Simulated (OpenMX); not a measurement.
# Te2Pt (Moncheite) (P-3m1) in OpenMX: equation of state, part 2 of 2

OpenMX 3.8.5. Earlier steps stand in the parts before.

## 3. Single point, PBE, 24.63 Å³/atom (volume scaled by 1.02)

The input, Te2Pt.dat:

```
System.CurrrentDirectory             ./
System.Name                          Te2Pt
DATA.PATH                            ./DFT_DATA13
level.of.stdout                      1
level.of.fileout                     0
Species.Number                       2
<Definition.of.Atomic.Species
  Pt  Pt7.0-s3p2d2f1         Pt_PBE13
  Te  Te7.0-s3p2d2f1         Te_PBE13
Definition.of.Atomic.Species>

Atoms.Number                         3
Atoms.SpeciesAndCoordinates.Unit     FRAC
<Atoms.SpeciesAndCoordinates
    1  Pt    0.0000000000    0.0000000000    0.0000000000   8.000  8.000
    2  Te    0.6666666667    0.3333333333    0.7500000000   8.000  8.000
    3  Te    0.3333333333    0.6666666667    0.2500000000   8.000  8.000
Atoms.SpeciesAndCoordinates>

Atoms.UnitVectors.Unit               Ang
<Atoms.UnitVectors
     4.0365570653    0.0000000000    0.0000000000
    -2.0182785327    3.4957609624    0.0000000000
     0.0000000000    0.0000000000    5.2354447124
Atoms.UnitVectors>

scf.XcType                           GGA-PBE
scf.SpinPolarization                 off
scf.ElectronicTemperature            580.226
scf.maxIter                          100
scf.EigenvalueSolver                 band
scf.Kgrid                            9 9 5
scf.Mixing.Type                      rmm-diisk
scf.Init.Mixing.Weight               0.05
scf.Min.Mixing.Weight                0.001
scf.Max.Mixing.Weight                0.3
scf.Mixing.History                   25
scf.Mixing.StartPulay                8
scf.criterion                        1.0e-8
MD.Type                              nomd
scf.Ngrid                            48 48 70
scf.energycutoff                     500.0
```

Potentials or basis: OpenMX 2013 PBE set, Pt7.0-s3p2d2f1, Te7.0-s3p2d2f1, fixed grid of 48 × 48 × 70 points.

The run is started by

```
$ openmx Te2Pt.dat -nt 1 > Te2Pt.std
```

Te2Pt.out:

```text
Required cutoff energy (Ryd) for 3D-grids = 512.0750
      Used cutoff energy (Ryd) for 3D-grids = 521.0760, 521.0760, 494.0729
  Num. of grids of a-, b-, and c-axes = 48, 48, 70

  Num.Grid1.    48
  Num.Grid2.    48
  Num.Grid3.    70

  Cell_Volume =    498.543329509292 (Bohr^3)
  GridVol     =      0.003091166478 (Bohr^3)
  Cell vectors (bohr) of the grid cell (gtv)
    gtv_a =  0.158916391472,  0.000000000000,  0.000000000000
    gtv_b = -0.079458195738,  0.137625632094,  0.000000000000
    gtv_c =  0.000000000000,  0.000000000000,  0.141336513354
    |gtv_a| =  0.158916391472
    |gtv_b| =  0.158916391474
    |gtv_c| =  0.141336513354

***********************************************************

***********************************************************
                  SCF history at MD= 1
[... 315 lines left out ...]
   sum over m      0.243359270  0.243359270   0.486718541   0.000000000
   sum over m+mul  5.243356207  5.243356207  10.486712415   0.000000000
  f5z^2-3r^2  0    0.003473677  0.003473677   0.006947354   0.000000000
  f5xz^2-xr^2 0    0.009848103  0.009848103   0.019696206   0.000000000
  f5yz^2-yr^2 0    0.009847308  0.009847308   0.019694616   0.000000000
  fzx^2-zy^2  0    0.009031200  0.009031200   0.018062400   0.000000000
  fxyz        0    0.009026466  0.009026466   0.018052932   0.000000000
  fx^3-3*xy^2 0    0.003775560  0.003775560   0.007551121   0.000000000
  f3yx^2-y^3  0    0.005142789  0.005142789   0.010285579   0.000000000
   sum over m      0.050145104  0.050145104   0.100290208   0.000000000
   sum over m+mul  0.050145104  0.050145104   0.100290208   0.000000000

***********************************************************
       xyz-coordinates (Ang) and forces (Hartree/Bohr)
***********************************************************

<coordinates.forces
  3
    1    Pt     0.00000   0.00000   0.00000  -0.000000000137  0.000000000000 -0.000000000000
    2    Te     2.01828   1.16525   3.92658  -0.000116894112  0.000142924198 -0.023002423231
    3    Te    -0.00000   2.33051   1.30886   0.000116894251 -0.000142924198  0.023002423231
coordinates.forces>

***********************************************************
       Fractional coordinates of the final structure
***********************************************************

     1     Pt     0.00000000000000   0.00000000000000   0.00000000000000
     2     Te     0.66666666670000   0.33333333330000   0.75000000000000
     3     Te     0.33333333330000   0.66666666670000   0.25000000000000
```

Te2Pt.std:

```text
*******************************************************
 Welcome to OpenMX   Ver. 3.8.5
 Copyright (C), 2002-2014, T. Ozaki
 OpenMX comes with ABSOLUTELY NO WARRANTY.
 This is free software, and you are welcome to
 redistribute it under the constitution of the GNU-GPL.
*******************************************************
[... 210 lines left out ...]
  Uzs   =       0.000000000000
  Uzo   =       0.000000000000
  Uef   =       0.000000000000
  UvdW  =       0.000000000000
  Utot  =    -289.293601616406

*******************************************************
             MD or geometry opt. at MD = 1
*******************************************************

outputting data on grids to files...

The calculation was normally finished.
```

Results:

```yaml
Free_energy: -7872.0871 eV
Largest_force: 1.183 eV/Å
Band_gap_on_the_k_mesh: none (metal or under the smearing width)
Mulliken_charges: Pt +0.67; Te -0.33 e
```

Caveat: the basis has few d functions beyond the semicore shells, which can make volumes several per cent too large; Mulliken charges move with the basis; the basis of atomic orbitals isn't converged, which shifts pressures, moduli and gaps; forces of over 1 eV/Å show positions far from the minimum, so gaps and moduli don't describe the material at rest.

## 4. Single point, PBE, 23.18 Å³/atom (volume scaled by 0.96)

Te2Pt.dat, as its differences from that of step 3:

```diff
@@ -21,5 +21,5 @@
 <Atoms.UnitVectors
-     4.0365570653    0.0000000000    0.0000000000
-    -2.0182785327    3.4957609624    0.0000000000
-     0.0000000000    0.0000000000    5.2354447124
+     3.9558041672    0.0000000000    0.0000000000
+    -1.9779020836    3.4258269012    0.0000000000
+     0.0000000000    0.0000000000    5.1307075994
 Atoms.UnitVectors>
```

The run is started by

```
$ openmx Te2Pt.dat -nt 1 > Te2Pt.std
```

It converged, with:

```yaml
Free_energy: -7871.7337 eV
Largest_force: 2.075 eV/Å
Band_gap_on_the_k_mesh: none (metal or under the smearing width)
Mulliken_charges: Pt +0.71; Te -0.36 e
```

Caveat: the basis has few d functions beyond the semicore shells, which can make volumes several per cent too large; Mulliken charges move with the basis; the basis of atomic orbitals isn't converged, which shifts pressures, moduli and gaps; forces of over 1 eV/Å show positions far from the minimum, so gaps and moduli don't describe the material at rest.

## 5. Single point, PBE, 25.11 Å³/atom (volume scaled by 1.04)

Te2Pt.dat, as its differences from that of step 4:

```diff
@@ -21,5 +21,5 @@
 <Atoms.UnitVectors
-     3.9558041672    0.0000000000    0.0000000000
-    -1.9779020836    3.4258269012    0.0000000000
-     0.0000000000    0.0000000000    5.1307075994
+     4.0627692093    0.0000000000    0.0000000000
+    -2.0313846047    3.5184613450    0.0000000000
+     0.0000000000    0.0000000000    5.2694420593
 Atoms.UnitVectors>
```

The run is started by

```
$ openmx Te2Pt.dat -nt 1 > Te2Pt.std
```

The run converged. Its results:

```yaml
Free_energy: -7872.1537 eV
Largest_force: 0.934 eV/Å
Band_gap_on_the_k_mesh: none (metal or under the smearing width)
Mulliken_charges: Pt +0.65; Te -0.33 e
```

Caveat: the basis has few d functions beyond the semicore shells, which can make volumes several per cent too large; Mulliken charges move with the basis; the basis of atomic orbitals isn't converged, which shifts pressures, moduli and gaps.

## 6. Single point, PBE, 22.69 Å³/atom (volume scaled by 0.94)

Te2Pt.dat, as its differences from that of step 5:

```diff
@@ -21,5 +21,5 @@
 <Atoms.UnitVectors
-     4.0627692093    0.0000000000    0.0000000000
-    -2.0313846047    3.5184613450    0.0000000000
-     0.0000000000    0.0000000000    5.2694420593
+     3.9281402959    0.0000000000    0.0000000000
+    -1.9640701480    3.4018692859    0.0000000000
+     0.0000000000    0.0000000000    5.0948273514
 Atoms.UnitVectors>
```

Potentials or basis: OpenMX 2013 PBE set, Pt7.0-s3p2d2f1, Te7.0-s3p2d2f1, fixed grid of 48 × 48 × 70 points.

The run is started by

```
$ openmx Te2Pt.dat -nt 1 > Te2Pt.std
```

Results (log left out):

- Free energy: -7871.5540 eV
- Largest force: 2.427 eV/Å
- Band gap on the k mesh: none (metal or under the smearing width)
- Mulliken charges: Pt +0.73; Te -0.36 e

Caveat: the basis has few d functions beyond the semicore shells, which can make volumes several per cent too large; Mulliken charges move with the basis; the basis of atomic orbitals isn't converged, which shifts pressures, moduli and gaps; forces of over 1 eV/Å show positions far from the minimum, so gaps and moduli don't describe the material at rest.

## 7. Single point, PBE, 25.59 Å³/atom (volume scaled by 1.06)

Te2Pt.dat, as its differences from that of step 6:

```diff
@@ -21,5 +21,5 @@
 <Atoms.UnitVectors
-     3.9281402959    0.0000000000    0.0000000000
-    -1.9640701480    3.4018692859    0.0000000000
-     0.0000000000    0.0000000000    5.0948273514
+     4.0886474179    0.0000000000    0.0000000000
+    -2.0443237090    3.5408725311    0.0000000000
+     0.0000000000    0.0000000000    5.3030062894
 Atoms.UnitVectors>
```

The run is started by

```
$ openmx Te2Pt.dat -nt 1 > Te2Pt.std
```

Results (log left out):

```
Free energy            : -7872.1989 eV
Largest force          : 0.705 eV/Å
Band gap on the k mesh : none (metal or under the smearing width)
Mulliken charges       : Pt +0.64; Te -0.32 e
```

Caveat: the basis has few d functions beyond the semicore shells, which can make volumes several per cent too large; Mulliken charges move with the basis; the basis of atomic orbitals isn't converged, which shifts pressures, moduli and gaps.

## 8. Equation of state, PBE

Potentials or basis: OpenMX 2013 PBE set, Pt7.0-s3p2d2f1, Te7.0-s3p2d2f1, fixed grid of 48 × 48 × 70 points.

No new run: the results of the series are fitted here.

Results:

```yaml
Equilibrium_volume: "26.60 Å³/atom (rough: see the caveat)"
Bulk_modulus_at_fixed_shape_and_positions: 92 GPa (rough)
```

Energy against volume, from the lowest point:
| volume (Å³/atom) | energy (meV/atom) |
| --- | --- |
| 22.694 | 214.96 |
| 23.177 | 155.07 |
| 23.660 | 106.26 |
| 24.143 | 67.36 |
| 24.626 | 37.27 |
| 25.108 | 15.07 |
| 25.591 | 0.00 |

Caveat: the basis has few d functions beyond the semicore shells, which can make volumes several per cent too large; the minimum lies near or beyond the end of the volumes run; volumes in these bases differ from converged ones by about 1 %, for some elements by several; the cell was scaled at fixed shape and fractional positions, which overstates the stiffness of a crystal with free parameters, most of all of layers and chains; the basis of atomic orbitals isn't converged, which shifts pressures, moduli and gaps. The run has no spin-orbit coupling, so splittings on Pt, Te are missing.
